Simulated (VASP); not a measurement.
HfIr3:

```
CELL_PARAMETERS angstrom
3.92600 0.00000 0.00000
0.00000 3.92600 0.00000
0.00000 0.00000 3.92600
ATOMIC_POSITIONS crystal
Hf 0.00000 0.00000 0.00000
Ir 0.00000 0.50000 0.50000
Ir 0.50000 0.00000 0.50000
Ir 0.50000 0.50000 0.00000
```

Base run:

| Quantity | Value |
| --- | --- |
| Program | VASP 6.6.1 |
| Functional | revPBE |
| Potentials or basis | VASP PAW PBE potentials, release 64 (Hf_pv, Ir) |
| Cutoff | 520 eV |
| k mesh | 6 × 6 × 6 |
| Occupations | methfessel-paxton, width 0.1 eV |
| Spin | no spin polarisation |

Its results: band gap on the k mesh none (metal or under the smearing width); pressure 11.5 GPa.

The run is repeated on the same cell with these changes: functional from revPBE to PBE. What comes out?

Band gap on the k mesh none (metal or under the smearing width); pressure 8.6 GPa.

PBE binds more tightly than revPBE, so the same cell stands under less pressure.

Caveats: the PAW data sets were made with another functional, which shifts forces and pressure a little (some runs).

Wall times with 4 atoms in the input: PBE single point, 16 s; revPBE single point, 16 s. They ran on one MPI rank of Intel Xeon 6975P-C (Granite Rapids). Launch command: `mpirun -np 1 vasp_std > vasp.out`. This isn't a like-for-like benchmark. The hosts were shared with other jobs, which can slow a run.
